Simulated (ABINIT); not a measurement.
# Nb (Im-3m) in ABINIT: further runs, part 3 of 3

ABINIT 10.8.3 (patched build). The steps go on from the part before.

### 6 Band structure, BP86

File run.abi:

```
ndtset 2

pp_dirpath "./"
pseudos "Nb.GGA_PBE-JTH.xml"

acell 2.8820459413 2.8820459413 2.8820459413 Angstrom
rprim
    -0.5773502692     0.5773502692     0.5773502692
     0.5773502692    -0.5773502692     0.5773502692
     0.5773502692     0.5773502692    -0.5773502692
ntypat 1
znucl 41
natom 1
typat 1
xred
     0.0000000000     0.0000000000     0.0000000000

ecut 15.0
pawecutdg 30.0

ixc -106132

occopt 3
tsmear 0.05 eV

nstep 100

iomode 3
prtwf 0
prteig 0
prtebands 0
enunit 1
prtden1 1

kptopt1 1
ngkpt1 11 11 11
nshiftk1 1
shiftk1 0.0 0.0 0.0
nband1 11
tolvrs1 1.0e-9

iscf2 -2
getden2 1
nband2 15
nbdbuf2 2
tolwfr2 1.0e-12
kptopt2 -5
ndivsm2 8
prteig2 1
prtvol2 -3
kptbounds2
     0.0000000000     0.0000000000     0.0000000000
     0.5000000000    -0.5000000000     0.5000000000
     0.0000000000     0.0000000000     0.5000000000
     0.0000000000     0.0000000000     0.0000000000
     0.2500000000     0.2500000000     0.2500000000
     0.5000000000    -0.5000000000     0.5000000000
```

Potentials or basis: JTH PAW PBE v2.0.

On the command line:

```bash
> abinit run.abi > log 2>&1
```

run.abo:

```text
.Version 10.8.3 of ABINIT
 DATASET    1 : space group Im -3 m (#229); Bravais cI (body-center cubic)
================================================================================
 Values of the parameters that define the memory need for DATASET  1.
     intxc =       0    ionmov =       0      iscf =      17    lmnmax =      18
     lnmax =       6     mgfft =      20  mpssoang =       3    mqgrid =    3001
     natom =       1  nloc_mem =       2    nspden =       1   nspinor =       1
    nsppol =       1      nsym =      48    n1xccc =       1    ntypat =       1
    occopt =       3   xclevel =       2
       mpw =         370          nfft =        8000          nkpt =          56
 PAW method is used; the additional fine FFT grid is defined by:
   mgfftf=        30    nfftf =     27000
================================================================================
================================================================================

 DATASET    2 : space group Im -3 m (#229); Bravais cI (body-center cubic)
================================================================================
 Values of the parameters that define the memory need for DATASET  2.
     intxc =       0    ionmov =       0      iscf =      -2    lmnmax =      18
     lnmax =       6     mgfft =      20  mpssoang =       3    mqgrid =    3001
     natom =       1  nloc_mem =       2    nspden =       1   nspinor =       1
    nsppol =       1      nsym =      48    n1xccc =       1    ntypat =       1
    occopt =       3   xclevel =       2
       mpw =         370          nfft =        8000          nkpt =          48
 PAW method is used; the additional fine FFT grid is defined by:
   mgfftf=        30    nfftf =     27000
================================================================================
================================================================================

--------------------------------------------------------------------------------
[... 600 lines left out ...]

 ----iterations are completed or convergence reached----

 Mean square residual over all n,k,spin=   45.836E-14; max=  99.515E-14
 reduced coordinates (array xred) for    1 atoms
       0.000000000000      0.000000000000      0.000000000000

 cartesian coordinates (angstrom) at end:
    1      0.00000000000000     0.00000000000000     0.00000000000000
 length scales=  5.446277511341  5.446277511341  5.446277511341 bohr
              =  2.882045941300  2.882045941300  2.882045941300 angstroms
 Eigenvalues (   eV  ) for nkpt=  48  k points:
 kpt#   1, nband= 15, wtk=  1.00000, kpt=  0.0000  0.0000  0.0000 (reduced coord)
 -40.90117  -16.24617  -16.24617  -16.24617    7.70307   13.86423   13.86423   13.86423
  16.70114   16.70114   27.72449   27.72449   27.72449   38.34052   38.34052
 kpt#   2, nband= 15, wtk=  1.00000, kpt=  0.0455 -0.0455  0.0455 (reduced coord)
 -40.89202  -16.28331  -16.26176  -16.26176    7.86995   13.84734   13.84734   13.93924
  16.45566   16.78529   27.95663   28.01283   28.01283   36.40516   38.61801
 kpt#   3, nband= 15, wtk=  1.00000, kpt=  0.0909 -0.0909  0.0909 (reduced coord)
 -40.86642  -16.38925  -16.31121  -16.31121    8.34856   13.81917   13.81917   14.16135
  15.79911   17.02026   28.55740   28.83202   28.83202   33.64002   39.45601
 kpt#   4, nband= 15, wtk=  1.00000, kpt=  0.1364 -0.1364  0.1364 (reduced coord)
 -40.82684  -16.53997  -16.38984  -16.38984    9.07444   13.83640   13.83640   14.52452
  14.90492   17.35593   29.34610   30.06133   30.06133   31.13977   38.87149
 kpt#   5, nband= 15, wtk=  1.00000, kpt=  0.1818 -0.1818  0.1818 (reduced coord)
 -40.77728  -16.70534  -16.49160  -16.49160    9.93544   13.92684   13.96166   13.96166
  15.01709   17.70064   29.23355   30.18159   31.40419   31.40419   37.35884
 kpt#   6, nband= 15, wtk=  1.00000, kpt=  0.2273 -0.2273  0.2273 (reduced coord)
 -40.72274  -16.85803  -16.60898  -16.60898   10.75578   12.96871   14.24494   14.24494
[... 113 lines left out ...]
 -40.59205  -17.15367  -17.15367  -16.62908   11.40814   11.40814   13.37605   17.47336
  17.47336   23.86923   24.28853   24.28853   32.31793   32.31793   34.58675
 kpt#  45, nband= 15, wtk=  1.00000, kpt=  0.4250 -0.2750  0.4250 (reduced coord)
 -40.56515  -17.14280  -17.14280  -16.80061   10.82900   10.82900   14.80592   17.87328
  17.87328   23.83608   23.83608   23.86905   32.65026   32.65026   34.47073
 kpt#  46, nband= 15, wtk=  1.00000, kpt=  0.4500 -0.3500  0.4500 (reduced coord)
 -40.54144  -17.12837  -17.12837  -16.96009   10.35730   10.35730   16.46194   18.33815
  18.33815   23.22887   23.22887   23.59289   33.17758   33.17758   33.22759
 kpt#  47, nband= 15, wtk=  1.00000, kpt=  0.4750 -0.4250  0.4750 (reduced coord)
 -40.52528  -17.11684  -17.11684  -17.07257   10.05251   10.05251   18.08761   18.75541
  18.75541   22.68119   22.68119   22.95143   32.03999   33.63166   33.63166
 kpt#  48, nband= 15, wtk=  1.00000, kpt=  0.5000 -0.5000  0.5000 (reduced coord)
 -40.51948  -17.11241  -17.11241  -17.11241    9.94749    9.94749   18.93684   18.93684
  18.93684   22.44923   22.44923   22.44923   31.60058   33.80979   33.80979

== END DATASET(S) ==============================================================
================================================================================

 -outvars: echo values of variables after computation  --------
            acell      5.4462775113E+00  5.4462775113E+00  5.4462775113E+00 Bohr
           etotal1    -5.7554795571E+01
            fcart1    -0.0000000000E+00 -0.0000000000E+00 -0.0000000000E+00
            rprim     -5.7735026920E-01  5.7735026920E-01  5.7735026920E-01
                       5.7735026920E-01 -5.7735026920E-01  5.7735026920E-01
                       5.7735026920E-01  5.7735026920E-01 -5.7735026920E-01
           strten1     1.0800489735E-04  1.0800489735E-04  1.0800489735E-04
                       0.0000000000E+00  0.0000000000E+00  0.0000000000E+00
 Calculation completed.
```

What came out:

```yaml
Free_energy: -1566.1458 eV
Band_gap_on_the_k_mesh: none (metal or under the smearing width)
Valence_electrons_inside_the_program's_atomic_spheres: Nb 10.15 (radii [1.1753] Å)
```

Levels at the corners of the path, in eV from the Fermi level:
| point | band 3 | band 4 | band 5 | band 6 | band 7 | band 8 | band 9 | band 10 |
| --- | --- | --- | --- | --- | --- | --- | --- | --- |
| Γ | -29.74 | -29.74 | -5.79 | 0.37 | 0.37 | 0.37 | 3.21 | 3.21 |
| H | -30.60 | -30.60 | -3.54 | -3.54 | 5.45 | 5.45 | 5.45 | 8.96 |
| N | -30.14 | -29.75 | -3.58 | -1.58 | 2.30 | 3.22 | 3.88 | 6.19 |
| Γ | -29.74 | -29.74 | -5.79 | 0.37 | 0.37 | 0.37 | 3.21 | 3.21 |
| P | -30.37 | -30.37 | -1.03 | -1.03 | -1.03 | 4.01 | 4.01 | 9.20 |
| H | -30.60 | -30.60 | -3.54 | -3.54 | 5.45 | 5.45 | 5.45 | 8.96 |

### 7 The runs side by side

| level | potentials or basis | spin | cutoff (eV) | fine-grid cutoff | gap on the mesh (eV) |
| --- | --- | --- | --- | --- | --- |
| HCTH407 | JTH PAW PBE v2.0 | SOC, no magnetisation | 408 | 816.342 eV | none |
| HCTH407 | JTH PAW PBE v2.0 | off | 408 | 816.342 eV | none |
| PBE | SG15 NC PBE v1.2 | off | 1116 | - | none |
| BP86 | JTH PAW PBE v2.0 | off | 408 | 816.342 eV | none |

Alike in all rows: task band structure; cell as given; k mesh 11 × 11 × 11; smearing fermi-dirac 0.05 eV.

Total energies depend on the potentials used, so only differences within one code and one set of settings carry meaning.
